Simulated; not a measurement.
Input for the program (plane-wave DFT, PAW):

```yaml
crystal:
  lattice:
    - [3.4550338428, 0.0, 0.0]
    - [0.0, 3.4550338428, 0.0]
    - [0.0, 0.0, 3.4550338428]
  atoms:
    - { symbol: Cd, position: [0.5, 0.5, 0.5] }
    - { symbol: Au, position: [0.0, 0.0, 0.0] }
basis:
  ecutwfc: 420
kpoints:
  mp_grid: { grid: [12, 12, 12] }
hamiltonian:
  xc: pbe
scf:
  occupations: { method: gaussian, width: 0.1 }
output:
  forces: true
  stress: true
  eigenvalues: true
```

Command:
```bash
dft run input.yaml --threads 1 --pin off --max-ram 2560MiB --backend cpu --events-out ev --progress --plain --runs-dir out
```

These are results of DFT PBE, scalar-relativistic, plane waves, PAW, not measurements.

Abridged output:

```
Pseudopotentials: kind: paw
Pseudopotential: Cd, paw, valence charge 20, recommended cutoff 420 eV (normal)
Pseudopotential: Au, paw, valence charge 19, recommended cutoff 420 eV (normal)
Functional definition: PBE
Crystal: 2 atoms, lattice volume = 41.244 Å³
Basis set: ecut = 420 eV, 799 PW (Γ), exchange–correlation on 48×48×48 points (8 copies of the dense FFT grid, shifted against one another)
Bands: 24, of which v1, the nominal top of the filled ones, is band 20 counted from 1 (19 counted from 0)
Symmetry: 48 space group operations
Space group: Pm-3m (ITA 221), of the structure as read, at distance tolerance 3.5e-5 Å
k-points: 84 of 1728
Initial density: superposition of atomic densities (neutral atoms: chi_scale 0, normalization atom), corrected by the library's trained network
Initial wavefunctions: pseudopotential atomic-orbital guess
Functional: x = pbe(κ = 0.804, μ = 0.21951497), c = pbe(β = 0.06672455)
SCF iter   1: F=—  HF=-21404.104813 eV  |F-HF|=—  |Δ(HF+E_count)|=         —  Δρ=1.18e-3  dr2=4.62e-4  ethr=1.77e-3  ⟨swp⟩=5.7  Hψ=7930  notcnv=0
SCF iter   2: F=—  HF=-21404.105599 eV  |F-HF|=—  |Δ(HF+E_count)|=   7.85e-4  Δρ=6.49e-4  dr2=1.18e-4  ethr=1.18e-6  ⟨swp⟩=2.9  Hψ=4519  notcnv=0
SCF iter   3: F=—  HF=-21404.105639 eV  |F-HF|=—  |Δ(HF+E_count)|=   4.09e-5  Δρ=1.77e-4  dr2=8.74e-6  ethr=3.04e-7  ⟨swp⟩=2.0  Hψ=2509  notcnv=0
SCF iter   4: F=—  HF=-21404.105633 eV  |F-HF|=—  |Δ(HF+E_count)|=   6.50e-6  Δρ=4.68e-5  dr2=1.06e-6  ethr=2.24e-8  ⟨swp⟩=2.6  Hψ=3585  notcnv=0
SCF iter   5: F=-21404.105633 eV  HF=-21404.105633 eV  |F-HF|=1.29e-8  |Δ(HF+E_count)|=   1.22e-7  Δρ=1.74e-5  dr2=9.05e-8  ethr=2.71e-9  ⟨swp⟩=2.5  Hψ=3243  notcnv=0
SCF iter   6: F=-21404.105633 eV  HF=-21404.105633 eV  |F-HF|=9.17e-10  |Δ(HF+E_count)|=   2.53e-8  Δρ=3.18e-6  dr2=2.38e-9  ethr=2.32e-10  ⟨swp⟩=3.0  Hψ=7248  notcnv=0
SCF 1 converged in 6 iterations: F = -21404.105633 eV  dr2 = 2.38e-9
SCF converged after 6 iterations
Free energy (F): -21404.105633 eV
Harris-Foulkes:  -21404.105633 eV  (|F-HF|=9.17e-10)
Internal energy: -21404.102765 eV  (E = F + TS)
E sigma→0 (E₀):  -21404.104199 eV
Entropy (-TS):   -0.002868 eV (-1.434 meV/atom)
Fermi energy:    15.870927 eV
--- Per-component energies (eV) ---
  E_band       = -662.199956
  E_kinetic    = 1107.906939
  E_local      = -4831.390699  (includes V_loc(G=0)·N_el)
  E_nonlocal   = 106.479321
  E_hartree    = 2176.089243
  E_xc         = -404.258136
  E_vxc        = -496.159202  (∫ρ·V_xc dr)
  E_paw        = -13789.429364  (= ΣΔE_a)
  E_vpaw       = -901.218675  (= ΣTr[D̂ρ^β])
  E_aug_tail   = 0.001509  (compensation charges beyond the density's cutoff)
  E_ewald      = -5769.501577
  E_smearing   = -0.002868  (= −TS)
--- Forces (eV/Å), atoms counted from 1 ---
  atom   1  Cd     0.00000000     0.00000000     0.00000000
  atom   2  Au     0.00000000     0.00000000     0.00000000
--- Stress (GPa, compression-positive) ---
       -4.535348       0.000000       0.000000
        0.000000      -4.535348       0.000000
        0.000000       0.000000      -4.535348
  P = ⅓ Tr σ = -4.5353 GPa (-45.353 kbar)
--- Band table (eV; the first three rows and the last of 84) ---
  k-point 0: bands = ["-89.6923", "-86.8630", "-47.9181", "-47.9181", "-47.9181", "-41.1255", "-41.1255", "-41.1255", "6.7669", "6.7669", "7.0918", "7.3084", "7.3084", "7.3084", "11.2854", "11.2854", "12.3845", "12.3845", "12.3845", "20.4769", "20.4769", "20.4769", "22.7757", "26.8374"]
  k-point 1: bands = ["-89.6923", "-86.8630", "-47.9184", "-47.9180", "-47.9180", "-41.1263", "-41.1255", "-41.1255", "6.7782", "6.7962", "7.1957", "7.3016", "7.3016", "7.3147", "11.2741", "11.3135", "12.3260", "12.3260", "12.3749", "19.5065", "20.6673", "20.6673", "23.4295", "26.8169"]
  k-point 2: bands = ["-89.6922", "-86.8630", "-47.9192", "-47.9180", "-47.9180", "-41.1284", "-41.1254", "-41.1254", "6.8092", "6.8731", "7.2830", "7.2830", "7.3320", "7.5071", "11.2428", "11.3901", "12.1739", "12.1739", "12.3487", "17.8747", "21.2140", "21.2140", "24.1090", "26.7574"]
  k-point 83: bands = ["-89.6918", "-86.8626", "-47.9219", "-47.9219", "-47.9219", "-41.1353", "-41.1353", "-41.1353", "6.9414", "6.9414", "6.9414", "7.6207", "7.6207", "10.7127", "10.7127", "10.7127", "12.7776", "12.7776", "17.3817", "17.6580", "19.5927", "19.5927", "19.5927", "20.7341"]
```

Self-consistency was reached.

It took 4.2 s on 1 thread of Arm Neoverse V1, on a shared host, peak memory 0.34 GiB.

Spin–orbit coupling is left out, which can shift energies with elements as heavy as these.